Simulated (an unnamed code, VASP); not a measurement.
Two plane-wave programs on LiBr

Contents of INCAR:

```
PREC = Accurate
ENCUT = 520
EDIFF = 1E-7
ISMEAR = -1
SIGMA = 0.05
LREAL = False
LASPH = True
NELM = 80
ALGO = Normal
ISIF = 2
LWAVE = False
LCHARG = False
GGA = PE
NBANDS = 18
```

Contents of KPOINTS:

```
Automatic mesh
0
Gamma
  8 8 4
```

Contents of POSCAR:

```
LiBr
1.0
    4.1398709784      0.0000000000      0.0000000000
   -2.0699354892      3.5852334357      0.0000000000
    0.0000000000      0.0000000000      6.6932914900
Br Li
2 2
Direct
    0.3279080000      0.6651500000      0.9962810000
    0.6678550000      0.3248380000      0.5043180000
    0.3337740000      0.6698020000      0.3801790000
    0.6540660000      0.3344620000      0.8719260000
```

File input.yaml:

```yaml
crystal:
  lattice:
    - [4.1398709784, 0.0, 0.0]
    - [-2.0699354892, 3.5852334357, 0.0]
    - [0.0, 0.0, 6.69329149]
  atoms:
    - { symbol: Br, position: [0.327908, 0.66515, 0.996281] }
    - { symbol: Br, position: [0.667855, 0.324838, 0.504318] }
    - { symbol: Li, position: [0.333774, 0.669802, 0.380179] }
    - { symbol: Li, position: [0.654066, 0.334462, 0.871926] }
hamiltonian:
  xc: pbe
  pseudopotentials: { kind: paw }
kpoints:
  mp_grid: { grid: [8, 8, 4] }
scf:
  occupations: { method: fermi_dirac, width: 0.05 }
output:
  forces: true
  stress: true
  eigenvalues: true
  write_density: true
  write_potential: true
  elf: true
  volumetric_format: npy
```

Change from the starting cell: atoms moved at random, drawn with an rms of 0.05 Å.

Alike in both runs: task single point; functional PBE; k mesh 8 × 8 × 4; occupations fermi-dirac, width 0.05 eV; no spin polarisation.

|  | VASP | unnamed code |
| --- | --- | --- |
| version | VASP 6.6.1 | unnamed code |
| potentials or method | VASP PAW PBE potentials, release 64 (Br, Li_sv) | unnamed-code PAW |
| plane-wave cutoff (eV) | 520 | 420 |
| valence electrons in the cell | 20 | 20 |

|  | VASP | unnamed code | unnamed code less VASP |
| --- | --- | --- | --- |
| gap on the k mesh at the Fermi level (eV) | 5.01 | 5.00 | -0.005 |
| least direct gap on the mesh (eV) | 5.01 | 5.00 | -0.005 |
| rms of the force components (eV/Å) | 0.087 | 0.086 | -0.0004 |

Atom by atom the forces differ by 0.000 eV/Å (rms over components). The functional is the same, so the differences come from potentials, cutoffs and numerics.

 A k mesh can miss the band edges.

Time and hardware:

|  | VASP | unnamed code |
| --- | --- | --- |
| wall time | not given | 9.4 s |
| run on | 1 core | 2 threads |
| processor | Intel Xeon Platinum 8488C (Sapphire Rapids) | Arm Neoverse V2 |
| launch command | `mpirun -np 1 vasp_std > vasp.out` | `dft run input.yaml --threads 2 --pin off --max-ram 5120MiB --backend cpu --events-out ev --progress --plain --runs-dir out` |

Each run was timed once on a host shared with other jobs, which can slow it. A time includes anything else that the run computed. The unnamed code was a development build. These times show the scale of the cost.
